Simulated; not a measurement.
NaBi:

```
Bi Na
1.0
     3.40520    0.00000    0.00000
     0.00000    3.40520    0.00000
     0.00000    0.00000    4.86714
Bi Na
1 1
Direct
  0.00000 0.00000 0.00000
  0.50000 0.50000 0.50000
```

The cell is a database's computed one.

```yaml
Program: an electronic-structure code
Task: relaxation of cell and atoms
Functional: PBEsol
Dispersion: D4
Potentials_or_basis: built-in PAW
Cutoff: "420 eV (not typed: the program's choice for these potentials)"
k_mesh: 8 × 8 × 6
Occupations: fermi-dirac, width 0.05 eV
Spin: no spin polarisation
```

At the start: volume 28.22 Å³/atom.

Question: Where does the relaxation end?

Answer: It ends after 5 steps and the volume is 27.04 Å³/atom (-4.2 %); space group P4/mmm (No. 123, to 0.05 Å).

Step by step:
```csv
step,energy change (eV),largest force (eV/Å),volume (Å³)
1,0.0000,0.0000,56.44
2,-0.0097,0.0000,54.62
3,-0.0104,0.0000,54.07
4,-0.0104,0.0000,54.07
5,-0.0102,0.0000,54.07
```

Final structure:
```yaml
crystal:
  lattice:
    - [3.36161, 0.00000, 0.00000]
    - [0.00000, 3.36161, 0.00000]
    - [0.00000, 0.00000, 4.78487]
  atoms:
    - { symbol: Bi, position: [0.00000, 0.00000, 0.00000] }
    - { symbol: Na, position: [0.50000, 0.50000, 0.50000] }
```

Caveat: the plane-wave basis is chosen anew once the cell has moved, so the energies of steps on either side of that aren't comparable; pairwise dispersion overbinds metals, which lowers pressure and volume; the PAW data sets come from PBE, with cores solved anew for the run's functional, which leaves a small shift of forces and pressure.

The PBEsol+D4 cell relaxation behind this (2 atoms in its input) took 11 s on 2 threads of Intel Xeon at 2.5 GHz (Skylake/Cascade Lake), with a peak memory of 0.4 GiB. The command was `dft run input.yaml --threads 2 --pin off --max-ram 5632MiB --backend cpu --events-out ev --progress --plain --runs-dir out`. The host was shared with other jobs. The program was a development build.
